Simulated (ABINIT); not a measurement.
# AlP (F-43m) in ABINIT: a series of runs, part 2 of 2

ABINIT 10.8.3 (patched build).

## Step 3: Single point, HSE06

Contents of run.abi:

```
pp_dirpath "./"
pseudos "15_P_5_1.8_1.9_pbe_n_v1.0.psp8, 13_Al_3_1.9_1.9_pbe_n_v1.0.psp8"

acell 3.8544390642 3.8544390642 3.8544390642 Angstrom
rprim
     0.0000000000     0.7071067812     0.7071067812
     0.7071067812     0.0000000000     0.7071067812
     0.7071067812     0.7071067812     0.0000000000
ntypat 2
znucl 15 13
natom 2
typat 1 2
xred
     0.7500000000     0.7500000000     0.7500000000
     0.0000000000     0.0000000000     0.0000000000

ecut 14.0

kptopt 1
ngkpt 6 6 6
nshiftk 1
shiftk 0.0 0.0 0.0

ixc -428

nband 6
occopt 1

nstep 60
diemac 6.0
toldfe 1.0e-7

iomode 3
prtwf 0
prteig 0
prtebands 0
enunit 2
prtvol 2
prtden 1
prtvha 1
prtvclmb 1
prtpot 1
prtelf 1
```

Potentials or basis: SPMS NC PBE v1.0.

The run is started by

```console
> mpirun --bind-to none -np 8 abinit run.abi > log 2>&1
```

The run converged. Its results:

```yaml
Free_energy: -252.6218 eV
Pressure: 1.3 GPa
Band_gap_on_the_k_mesh: 2.30 eV, indirect (least direct gap 4.29 eV)
Valence_electrons_inside_the_program's_atomic_spheres: P 2.84; Al 0.88
```

Levels at points of the mesh, in eV from the valence-band top:
```tsv
k point	band 1	band 2	band 3	band 4	band 5	band 6
(0.00, 0.00, 0.00)	-12.76	0.00	0.00	0.00	4.29	5.52
(0.50, 0.00, 0.00)	-10.89	-6.10	-0.84	-0.84	3.70	5.78
(0.50, 0.50, 0.00)	-10.15	-5.85	-2.32	-2.32	2.30	3.26
```

Caveat: Libxc's HSE differs a little from that of other programs; the potentials were made for another functional, which shifts forces and pressure.

## Step 4: Single point, HSE06

run.abi, as its differences from that of step 3:

```diff
@@ -1 +1,2 @@
+# Pseudopotentials
 pp_dirpath "./"
@@ -3,2 +4,3 @@
 
+# Structure
 acell 3.8544390642 3.8544390642 3.8544390642 Angstrom
@@ -16,4 +18,6 @@
 
+# Plane-wave basis
 ecut 14.0
 
+# k points
 kptopt 1
@@ -23,11 +27,17 @@
 
+# Exchange and correlation
 ixc -428
+fockdownsampling 2 2 2
+hyb_mixing_sr 0.25
 
-nband 6
-occopt 1
+# Bands and occupations
+nband 8
+occopt 3
+tsmear 0.05 eV
 
+# SCF cycle
 nstep 60
-diemac 6.0
 toldfe 1.0e-7
 
+# Output
 iomode 3
@@ -37,3 +47,2 @@
 enunit 2
-prtvol 2
 prtden 1
```

Potentials or basis: SPMS NC PBE v1.0.

The run is started by

```console
> mpirun --bind-to none -np 4 abinit run.abi > log 2>&1
```

run.abo:

```text
.Version 10.8.3 of ABINIT
 Symmetries : space group F-4 3 m (#216); Bravais cF (face-center cubic)
================================================================================
 Values of the parameters that define the memory need of the present run
     intxc =       0    ionmov =       0      iscf =       7    lmnmax =       6
     lnmax =       6     mgfft =      27  mpssoang =       3    mqgrid =    3001
     natom =       2  nloc_mem =       1    nspden =       1   nspinor =       1
    nsppol =       1      nsym =      24    n1xccc =    2501    ntypat =       2
    occopt =       3   xclevel =       2
       mpw =         701          nfft =       19683          nkpt =          16
================================================================================
================================================================================

--------------------------------------------------------------------------------
------------- Echo of variables that govern the present computation ------------
--------------------------------------------------------------------------------
[... 210 lines left out ...]
total_energy_dc     : -9.28557360745489E+00
...

== END DATASET(S) ==============================================================
================================================================================

 -outvars: echo values of variables after computation  --------
            acell      7.2838342003E+00  7.2838342003E+00  7.2838342003E+00 Bohr
           etotal     -9.2856401099E+00
            fcart      9.9999999999E+99  9.9999999999E+99  9.9999999999E+99
                       9.9999999999E+99  9.9999999999E+99  9.9999999999E+99
            rprim      0.0000000000E+00  7.0710678120E-01  7.0710678120E-01
                       7.0710678120E-01  0.0000000000E+00  7.0710678120E-01
                       7.0710678120E-01  7.0710678120E-01  0.0000000000E+00
           strten      9.9999999999E+99  9.9999999999E+99  9.9999999999E+99
                       9.9999999999E+99  9.9999999999E+99  9.9999999999E+99
           xangst      4.0882500000E+00  4.0882500000E+00  4.0882500000E+00
                       0.0000000000E+00  0.0000000000E+00  0.0000000000E+00
             xred      7.5000000000E-01  7.5000000000E-01  7.5000000000E-01
                       0.0000000000E+00  0.0000000000E+00  0.0000000000E+00
 Calculation completed.
```

Results:

```
Free energy                                           : -252.6751 eV
Band gap on the k mesh                                : 2.40 eV, indirect (least direct gap 4.42 eV)
Valence electrons inside the program's atomic spheres : P 2.85; Al 0.87
```

Caveat: exact exchange is summed on a coarse mesh, which widens gaps by tenths of an eV; Libxc's HSE differs a little from that of other programs; the potentials were made for another functional, which shifts forces and pressure.

## Step 5: Single point, HSE06

run.abi, as its differences from that of step 4:

```diff
@@ -30,3 +30,3 @@
 fockdownsampling 2 2 2
-hyb_mixing_sr 0.25
+hyb_mixing_sr 0.05
```

The run is started by

```console
> mpirun --bind-to none -np 4 abinit run.abi > log 2>&1
```

The run converged. Its results:

```yaml
Free_energy: -252.5284 eV
Band_gap_on_the_k_mesh: 1.76 eV, indirect (least direct gap 3.56 eV)
Valence_electrons_inside_the_program's_atomic_spheres: P 2.84; Al 0.88
```

Levels at points of the mesh, in eV from the valence-band top:
| k point | band 1 | band 2 | band 3 | band 4 | band 5 | band 6 | band 7 | band 8 |
| --- | --- | --- | --- | --- | --- | --- | --- | --- |
| (0.00, 0.00, 0.00) | -11.76 | 0.00 | 0.00 | 0.00 | 3.56 | 4.79 | 4.79 | 4.79 |
| (0.50, 0.00, 0.00) | -10.04 | -5.64 | -0.78 | -0.78 | 3.04 | 5.05 | 5.05 | 8.55 |
| (0.50, 0.50, 0.00) | -9.36 | -5.41 | -2.15 | -2.15 | 1.76 | 2.66 | 11.40 | 11.40 |

Caveat: exact exchange is summed on a coarse mesh, which widens gaps by tenths of an eV; Libxc's HSE differs a little from that of other programs; the potentials were made for another functional, which shifts forces and pressure.

## Step 6: Single point, HSE06

run.abi, as its differences from that of step 5:

```diff
@@ -30,3 +30,3 @@
 fockdownsampling 2 2 2
-hyb_mixing_sr 0.05
+hyb_mixing_sr 0.15
```

Potentials or basis: SPMS NC PBE v1.0.

The run is started by

```console
> mpirun --bind-to none -np 4 abinit run.abi > log 2>&1
```

Hardware: 4 MPI ranks of Arm Neoverse V2, shared host.

It converged, with:

| Item | Value |
| --- | --- |
| Free energy | -252.6008 eV |
| Band gap on the k mesh | 2.08 eV, indirect (least direct gap 3.99 eV) |
| Valence electrons inside the program's atomic spheres | P 2.85; Al 0.88 |

Levels at points of the mesh, in eV from the valence-band top:
```
           k point  band 2  band 3  band 4  band 5  band 6  band 7
(0.00, 0.00, 0.00)    0.00    0.00    0.00    3.99    5.20    5.20
(0.50, 0.00, 0.00)   -5.83   -0.80   -0.80    3.42    5.45    5.45
(0.50, 0.50, 0.00)   -5.59   -2.22   -2.22    2.08    3.01   11.97
```

Caveat: exact exchange is summed on a coarse mesh, which widens gaps by tenths of an eV; Libxc's HSE differs a little from that of other programs; the potentials were made for another functional, which shifts forces and pressure.

## Step 7: Overview

```tsv
level	smearing	most SCF steps	share of exact exchange	thinning of the exchange mesh (fockdownsampling)	gap on the mesh (eV)	pressure (GPa)
PBE	fixed	-	-	-	1.57	2.5
HSE06	fixed	60	-	-	2.30	1.3
HSE06	fermi-dirac 0.05 eV	60	0.25	2 × 2 × 2	2.40	-
HSE06	fermi-dirac 0.05 eV	60	0.05	2 × 2 × 2	1.76	-
HSE06	fermi-dirac 0.05 eV	60	0.15	2 × 2 × 2	2.08	-
```

Alike in all rows: task single point; potentials or basis SPMS NC PBE v1.0; no spin polarisation; cell as given; k mesh 6 × 6 × 6; cutoff (eV) 381.

On the cell as given the gap runs from 1.57 eV (PBE) to 2.40 eV (HSE06).

Caveats: Libxc's HSE differs a little from that of other programs (some runs); the potentials were made for another functional, which shifts forces and pressure (some runs); exact exchange is summed on a coarse mesh, which widens gaps by tenths of an eV (some runs).

Absolute energies hang on the potentials; compare differences alone.

## Step 8: Comparison with measurements

Step 2. A measured gap of AlP is 2.505 eV (indirect; 4.2 K; a printed reference work, data compilation); the calculated 1.57 eV misses it by -0.94 eV. The value is that of PBE on a finite k mesh, which can miss the band edges, without temperature or zero-point motion. Semilocal functionals fall short of measured gaps as a rule.

Step 3. Measured gap of AlP: 2.505 eV (indirect; 4.2 K; a printed reference work, data compilation). This calculation gives 2.30 eV (-0.21 eV). The value is that of HSE06 on a finite k mesh, which can miss the band edges, without temperature or zero-point motion.

Step 4. Against the measured gap of AlP, 2.505 eV (indirect; 4.2 K; a printed reference work, data compilation), the calculated 2.40 eV is off by -0.10 eV. The value is that of HSE06 on a finite k mesh, which can miss the band edges, without temperature or zero-point motion.

Step 5. A measured gap of AlP is 2.505 eV (indirect; 4.2 K; a printed reference work, data compilation); the calculated 1.76 eV misses it by -0.74 eV. The value is that of HSE06 on a finite k mesh, which can miss the band edges, without temperature or zero-point motion.

Step 6. Measured gap of AlP: 2.505 eV (indirect; 4.2 K; a printed reference work, data compilation). This calculation gives 2.08 eV (-0.42 eV). The value is that of HSE06 on a finite k mesh, which can miss the band edges, without temperature or zero-point motion.
